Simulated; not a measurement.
Structure from Materials Project entry mp-11324 (possibly hypothetical), not relaxed further.

Input and log of a run on TaSe2: DFT, r2SCAN, all-electron PAW with datasets made for the crystal, scalar-relativistic.

Command: `dft run input.yaml --threads 1 --pin off --max-ram 4096MiB --backend cpu --events-out ev --progress --plain --runs-dir out` The run took 2.2 min on 1 thread of Intel(R) Xeon(R) Platinum 8259CL CPU @ 2.50GHz (Skylake/Cascade Lake), on a shared host.

```yaml
crystal:
  lattice:
    - [3.5098476785, 0.0, 0.0]
    - [-1.7549238393, 3.039617253, 0.0]
    - [0.0, 0.0, 6.59959885]
  atoms:
    - { symbol: Ta, position: [0.0, 0.0, 0.0] }
    - { symbol: Se, position: [0.6666666667, 0.3333333333, 0.75339273] }
    - { symbol: Se, position: [0.3333333333, 0.6666666667, 0.24660727] }
kpoints:
  mp_grid: { grid: [11, 11, 5] }
  band_path:
    path:
      - [0.0, 0.0, 0.0]
      - [0.5, 0.0, 0.0]
      - [0.3333333333, 0.3333333333, 0.0]
      - [0.0, 0.0, 0.0]
      - [0.0, 0.0, 0.5]
      - [0.5, 0.0, 0.5]
      - [0.3333333333, 0.3333333333, 0.5]
      - [0.0, 0.0, 0.5]
      - [0.5, 0.0, 0.5]
    npoints: 8
scf:
  occupations: { method: fermi_dirac, width: 0.05 }
hamiltonian:
  xc: r2scan
  pseudopotentials: { kind: all_electron, datasets: crystal }
output:
  forces: true
  stress: true
  eigenvalues: true
  efg: { contact_densities: true }
```

What the program printed:

```
hamiltonian.pseudopotentials.datasets: crystal makes datasets for this crystal and solves the spheres of its atoms anew in each pass: cutoff 400.0 eV, the density's 2800.0 eV; for an error of 0.50 meV an atom under PBE, 1.5 meV for the cell; an energy difference from a run of another recipe may be off by several times the error for the cell, under r2SCAN by more, where some 0.1 meV an atom stays at smaller errors; Se in spheres of 1.222 Å, 16 of its electrons in bands; Ta in spheres of 1.371 Å, 27 of its electrons in bands
Ta: output.efg is read without spin–orbit coupling, which moves field gradients at and beside such atoms by some per cent and up to a factor of two; PAW files take it under magnetization.noncollinear and magnetization.spin_orbit
Engine: dft
Pseudopotentials: kind: all_electron
Pseudopotential: Ta, paw, valence charge 27, recommended cutoff 400 eV (normal), Koelling and Harmon's equation, gaussian nucleus
Pseudopotential: Se, paw, valence charge 16, recommended cutoff 400 eV (normal), Koelling and Harmon's equation, gaussian nucleus
Functional definition: r2SCAN
  parameter k0 = 0.174
  parameter k1 = 0.065
  parameter a1 = 4.9479
  exchange = r2scan_x(k0 = k0, k1 = k1, a1 = a1)
  correlation = r2scan_c
Crystal: 3 atoms, lattice volume = 70.408 Å³
Basis set: ecut = 400 eV, 1305 PW (Γ), exchange–correlation on 96×96×180 points (27 copies of the dense FFT grid, shifted against one another)
Bands: 36, of which v1, the nominal top of the filled ones, is band 30 counted from 1 (29 counted from 0)
Symmetry: 12 space group operations
Space group: P-3m1 (ITA 164), of the structure as read, at distance tolerance 4.1e-5 Å
k-points: 68 of 605
Non-local potential: Ta, projectors of the file, l = 0: 2, l = 1: 2, l = 2: 1, l = 3: 2
Non-local potential: Se, projectors of the file, l = 0: 1, l = 1: 1, l = 2: 3
PAW form: soft (Blöchl's): semilocal exchange-correlation on the pseudo side does not see the compensation charge
PAW one-centre angular grid: Ta, 974 points (default); XC on its mesh's 1823 points in the sphere
PAW one-centre angular grid: Se, 590 points (default); XC on its mesh's 1863 points in the sphere
Initial density: superposition of atomic densities (neutral atoms: chi_scale 0, normalization atom)
Initial wavefunctions: pseudopotential atomic-orbital guess
Functional: x = r2scan, c = r2scan; τ floored in thin density (d = 2e-4 eV/Å³)
iter 1 solved again at ethr=9.33e-3 eV; its pass at ethr=1.00e-1 eV (dr2=5.51e0 eV) is discarded
SCF iter   1: F=—  HF=-556893.640853 eV  |F-HF|=—  |Δ(HF+E_count)|=         —  Δρ=6.28e-2  dr2=5.38e0  dr2_τ=1.30e-1  ethr=9.33e-3  ⟨swp⟩=3.3  Hψ=12271  notcnv=0
preconditioner: auto → LDOS  [metal: Δε(μ)=0.033 eV  Ē_g=16.426 eV  σ=0.050 eV  W_gap=0.16  n_scr=22 (ndim 8)  ℏωp=24.6 eV  f_vac=0.117  D(μ)=1.40/eV (n_scr^D=2)  β→1.0]
iter 2 solved again at ethr=6.79e-4 eV; its pass at ethr=9.12e-3 eV (dr2=4.01e-1 eV) is discarded
SCF iter   2: F=—  HF=-556892.470158 eV  |F-HF|=—  |Δ(HF+E_count)|=    1.17e0  Δρ=2.73e-2  dr2=4.11e-1  dr2_τ=7.95e-2  ethr=6.79e-4  ⟨swp⟩=2.3  Hψ=10821  notcnv=0
SCF iter   3: F=—  HF=-556892.633866 eV  |F-HF|=—  |Δ(HF+E_count)|=   1.64e-1  Δρ=1.07e-2  dr2=1.16e-1  dr2_τ=3.08e-3  ethr=6.79e-4  ⟨swp⟩=3.9  Hψ=6483  notcnv=0
SCF iter   4: F=—  HF=-556892.611797 eV  |F-HF|=—  |Δ(HF+E_count)|=   2.21e-2  Δρ=7.30e-3  dr2=8.33e-2  dr2_τ=9.37e-4  ethr=1.97e-4  ⟨swp⟩=3.6  Hψ=8014  notcnv=0
SCF iter   5: F=—  HF=-556892.561700 eV  |F-HF|=—  |Δ(HF+E_count)|=   5.01e-2  Δρ=1.72e-3  dr2=1.13e-3  dr2_τ=6.94e-5  ethr=1.41e-4  ⟨swp⟩=3.0  Hψ=5702  notcnv=0
SCF iter   6: F=—  HF=-556892.570913 eV  |F-HF|=—  |Δ(HF+E_count)|=   9.21e-3  Δρ=5.05e-4  dr2=1.91e-4  dr2_τ=3.02e-5  ethr=1.92e-6  ⟨swp⟩=3.2  Hψ=6957  notcnv=0
SCF iter   7: F=—  HF=-556892.570854 eV  |F-HF|=—  |Δ(HF+E_count)|=   5.87e-5  Δρ=2.51e-4  dr2=9.18e-5  dr2_τ=1.56e-6  ethr=3.23e-7  ⟨swp⟩=3.9  Hψ=5475  notcnv=0
SCF iter   8: F=—  HF=-556892.570823 eV  |F-HF|=—  |Δ(HF+E_count)|=   3.10e-5  Δρ=5.50e-5  dr2=2.93e-6  dr2_τ=8.91e-8  ethr=1.56e-7  ⟨swp⟩=3.9  Hψ=6125  notcnv=0
SCF iter   9: F=—  HF=-556892.570822 eV  |F-HF|=—  |Δ(HF+E_count)|=   1.17e-6  Δρ=1.82e-5  dr2=4.20e-7  dr2_τ=1.83e-8  ethr=4.97e-9  ⟨swp⟩=3.0  Hψ=5304  notcnv=0
SCF iter  10: F=—  HF=-556892.570822 eV  |F-HF|=—  |Δ(HF+E_count)|=   1.22e-8  Δρ=4.57e-6  dr2=4.17e-8  dr2_τ=2.34e-9  ethr=7.12e-10  ⟨swp⟩=3.0  Hψ=5238  notcnv=0
SCF iter  11: F=—  HF=-556892.570822 eV  |F-HF|=—  |Δ(HF+E_count)|=   7.80e-9  Δρ=1.53e-6  dr2=2.84e-9  dr2_τ=9.65e-11  ethr=7.07e-11  ⟨swp⟩=4.0  Hψ=5875  notcnv=0
SCF iter  12: F=-556892.570822 eV  HF=-556892.570822 eV  |F-HF|=0.00e0  |Δ(HF+E_count)|=  5.82e-10  Δρ=3.78e-7  dr2=4.67e-11  dr2_τ=4.11e-12  ethr=4.81e-12  ⟨swp⟩=3.1  Hψ=5772  notcnv=0
SCF 1 converged in 12 iterations: F = -556892.570824 eV  dr2 = 4.67e-11
  greatest PAW one-centre occupation: 1.002 electrons in one spin orbital (limit 2), on the Ta atom at site 0 (counted from 0), in its partial waves of l = 3
NSCF: frozen V_eff on 65 k-points
SCF converged after 12 iterations
Free energy (F): -556892.570824 eV
Harris-Foulkes:  -556892.570824 eV  (|F-HF|=0.00e0)
Internal energy: -556892.559940 eV  (E = F + TS)
E sigma→0 (E₀):  -556892.565382 eV
Entropy (-TS):   -0.010884 eV (-3.628 meV/atom)
Past the cutoff: the bands carry plane waves up to 2.50 times it, of which those up to 1.5 times it add -0.001142 eV an atom, each by itself; the spheres take 0.000740 eV an atom off the energy for waves past 2.50 times it
Past the cutoffs: a stress includes 0.0013 GPa for waves and charges beyond them, in addition to the slope of what the spheres take
In the spheres:  the bands' charges fall short by 3.3e-6 e at most (sound up to 1e-3)
Fermi energy:    12.658406 eV
--- Per-component energies (eV) ---
  The terms above E_closure are by the made datasets' own strengths, without shells solved beside the bands.
--- Forces (eV/Å), atoms counted from 1 ---
  atom   1  Ta     0.00000000    -0.00000000     0.00000000
  atom   2  Se     0.00000000    -0.00000000     0.00842789
  atom   3  Se     0.00000000     0.00000000    -0.00842789
  max |Σ_I F_I| component: 2.63e-30 eV/Å
--- Stress (GPa, compression-positive) ---
       -0.117274      -0.000000       0.000000
       -0.000000      -0.117274       0.000000
        0.000000       0.000000      -0.131062
  P = ⅓ Tr σ = -0.1219 GPa (-1.219 kbar)
--- PAW observables at the nuclei: V_zz in 10²¹ V/m², potentials from the cell's mean, atoms counted from 1 ---
  atom   1  Ta V_zz =   -16.960886   η = 0.0000   by run symmetry: allowed
            electrostatic potential = -14487.500773 V   contact ρ = 8134301.475789 e/Å³
  atom   2  Se V_zz =    -2.423352   η = 0.0000   by run symmetry: allowed
            electrostatic potential = -4713.826716 V   contact ρ = 262550.627359 e/Å³
  atom   3  Se V_zz =    -2.423352   η = 0.0000   by run symmetry: allowed
            electrostatic potential = -4713.826716 V   contact ρ = 262550.627359 e/Å³
--- Band table (eV; the first three rows and the last of 68) ---
  k-point 0: bands = ["-58.2191", "-36.1728", "-36.1728", "-36.1722", "-36.1722", "-36.1624", "-36.1624", "-36.1621", "-36.1621", "-36.1568", "-36.1564", "-24.0193", "-24.0193", "-23.9888", "-8.6521", "-8.6332", "-8.6068", "-8.6068", "-8.5921", "-8.5874", "-8.5874", "-2.7447", "-1.3123", "5.9663", "9.1118", "9.1118", "11.0766", "12.3048", "12.3048", "12.6303", "12.7782", "12.7782", "16.5873"]
  k-point 1: bands = ["-58.2191", "-36.1729", "-36.1729", "-36.1722", "-36.1722", "-36.1624", "-36.1624", "-36.1621", "-36.1621", "-36.1568", "-36.1564", "-24.0193", "-24.0193", "-23.9888", "-8.6521", "-8.6332", "-8.6068", "-8.6068", "-8.5921", "-8.5874", "-8.5874", "-2.6948", "-1.3988", "6.2132", "9.1185", "9.1185", "10.3612", "12.2723", "12.2723", "12.7749", "12.7749", "13.0269", "16.6638"]
  k-point 2: bands = ["-58.2191", "-36.1729", "-36.1729", "-36.1721", "-36.1721", "-36.1624", "-36.1624", "-36.1621", "-36.1621", "-36.1567", "-36.1565", "-24.0193", "-24.0193", "-23.9888", "-8.6521", "-8.6332", "-8.6068", "-8.6068", "-8.5921", "-8.5874", "-8.5874", "-2.5990", "-1.5517", "6.7324", "9.1297", "9.1297", "9.3883", "12.2210", "12.2210", "12.7694", "12.7694", "13.3582", "16.7903"]
  k-point 67: bands = ["-58.2115", "-36.1727", "-36.1717", "-36.1715", "-36.1710", "-36.1624", "-36.1624", "-36.1620", "-36.1619", "-36.1554", "-36.1554", "-24.1623", "-24.1265", "-23.9436", "-8.6457", "-8.6392", "-8.6073", "-8.6050", "-8.5918", "-8.5907", "-8.5854", "-0.9314", "-0.8038", "6.9031", "7.4526", "7.8443", "8.8256", "8.9809", "9.3364", "13.4863", "14.2461", "14.3455", "16.6553"]
```

Spin polarisation is left out, and whether a magnetic state lies lower isn't shown here.
